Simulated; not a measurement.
# AlP: band structure with PBEsol

**Experimental background.**

From a printed reference work, data compilation, for a bulk crystal of AlP at 4.2 K: band gap 2.505 eV (indirect).

AlP:

```
P Al
1.0
     0.00000    2.72550    2.72550
     2.72550    0.00000    2.72550
     2.72550    2.72550    0.00000
P Al
1 1
Direct
  0.75000 0.75000 0.75000
  0.00000 0.00000 0.00000
```

- Program: an electronic-structure code
- Task: band structure
- Functional: PBEsol
- Potentials or basis: all-electron LAPW, non-relativistic
- Cutoff: 218 eV (chosen from the basis error)
- Basis error allowed: 0.001 eV/atom
- k mesh: 8 × 8 × 8
- Occupations: fermi-dirac, width 0.05 eV
- Spin: no spin polarisation

* Pressure: 1.0 GPa
* Band gap on the k mesh: 1.44 eV, indirect (least direct gap 3.33 eV)
* Band gap along the path: 1.44 eV, indirect (least direct gap 3.33 eV)

Levels at the corners of the path, in eV from the valence-band top:
| point | band 9 | band 10 | band 11 | band 12 | band 13 | band 14 | band 15 | band 16 |
| --- | --- | --- | --- | --- | --- | --- | --- | --- |
| Γ | -11.50 | 0.00 | 0.00 | 0.00 | 3.33 | 4.51 | 4.51 | 4.51 |
| X | -9.10 | -5.34 | -2.13 | -2.13 | 1.44 | 2.38 | 11.04 | 11.04 |
| W | -9.04 | -4.93 | -3.24 | -2.88 | 4.22 | 5.94 | 6.04 | 6.33 |
| K | -9.13 | -5.04 | -3.49 | -1.76 | 2.33 | 5.05 | 8.41 | 8.70 |
| Γ | -11.50 | 0.00 | 0.00 | 0.00 | 3.33 | 4.51 | 4.51 | 4.51 |
| L | -9.78 | -5.59 | -0.77 | -0.77 | 2.80 | 4.74 | 4.74 | 8.10 |
| U | -9.13 | -5.04 | -3.49 | -1.76 | 2.33 | 5.05 | 8.41 | 8.70 |
| W | -9.04 | -4.93 | -3.24 | -2.88 | 4.22 | 5.94 | 6.04 | 6.33 |

It took 3.2 s on 1 thread of Intel(R) Xeon(R) 6975P-C (Granite Rapids), with other jobs on the host, peak memory 0.26 GiB.

Measured gap of AlP: 2.505 eV (indirect; 4.2 K; a printed reference work, data compilation). This calculation gives 1.44 eV (-1.06 eV). The value is that of PBEsol, without temperature or zero-point motion. Semilocal functionals fall short of measured gaps as a rule.
